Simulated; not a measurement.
## ThP (rocksalt structure)

**What was measured.** A cell as deposited of cubic ThP (space group Fm-3m), temperature not stated, from the Crystallography Open Database (1971), has a = 5.832 Å and 24.80 Å³/atom.

Level of theory: DFT, PBE, scalar-relativistic, no spin polarisation; plane waves to 420 eV with PAW datasets, 10×10×10 k-mesh, Gaussian smearing of 0.05 eV; PAW files: the program's generated set soft_2.

```xyz
2
Lattice="0.0000 2.9285 2.9285 2.9285 0.0000 2.9285 2.9285 2.9285 0.0000" Properties=species:S:1:pos:R:3 pbc="T T T"
Th    2.9285    2.9285    2.9285
P     0.0000    0.0000    0.0000
```

The start was a prototype's sites filled with these elements; the Crystallography Open Database holds the compound in this structure.

The geometry was relaxed with PBE and stays fixed; the gap of the first row includes a band path, the others are on their meshes. A negative pressure means that the level wants a smaller cell.

| level | k-mesh | gap (eV) | P (GPa) | f electrons (Löwdin) | rough cost (core-min) |
| --- | --- | --- | --- | --- | --- |
| PBE | 10×10×10 | metal | 0.0 | 0.57 | – |

Task: What do the gap and the pressure become under PBEsol (10×10×10)?

Result: Gap zero (metallic), pressure -3.3 GPa; cost of the order of 5 core-seconds.

Task: And under r²SCAN (10×10×10, 500 eV): gap, pressure?

Result: Gap zero (metallic), pressure 0.7 GPa; cost about 12 core-seconds.

Task: What do the gap and the pressure become under PBE with spin–orbit coupling (10×10×10)?

Result: Gap zero (metallic), pressure -0.3 GPa; cost of the order of 28 core-seconds.

Task: Give the gap and the pressure for HSE06 (6×6×6).

Result: Gap zero (metallic), pressure -1.2 GPa; cost about 100 core-seconds.

Task: Give the gap and the pressure for LDA (10×10×10).

Result: Gap zero (metallic), pressure -4.8 GPa; cost roughly 5 core-seconds.

**Reading the ladder.**

To first order a pressure P at this geometry moves the equilibrium volume by ΔV/V ≈ P/B0, with B0 = 112 GPa from PBE's equation of state: r²SCAN 0.71/112.2 = +0.6 %, about 25.3 Å³/atom; PBEsol −3.27/112.2 = −2.9 %, about 24.4 Å³/atom; LDA −4.84/112.2 = −4.3 %, about 24.0 Å³/atom; HSE06 −1.18/112.2 = −1.1 %, about 24.9 Å³/atom (from 25.11). These are estimates, not relaxations.

The database's cell has 24.80 Å³/atom; among these estimates HSE06 comes closest.

The pressures rise from LDA over PBEsol to PBE. The gradient terms favour an uneven density and so weaken the binding; PBEsol's are smaller than PBE's, and LDA has none.

**Comparison.** The computed cell (5.857 Å, 25.11 Å³/atom) differs from the database's by +1.3 % in volume, about +0.4 % in length. PBE usually overestimates volumes by a few per cent.

The cell is a metal with an odd number of electrons, and spin polarisation wasn't tried.

The hybrid's mesh is coarser. The hybrid's pressure is less tightly converged. Pressures are a third of the stress tensor's trace; costs are rough, on shared cores.
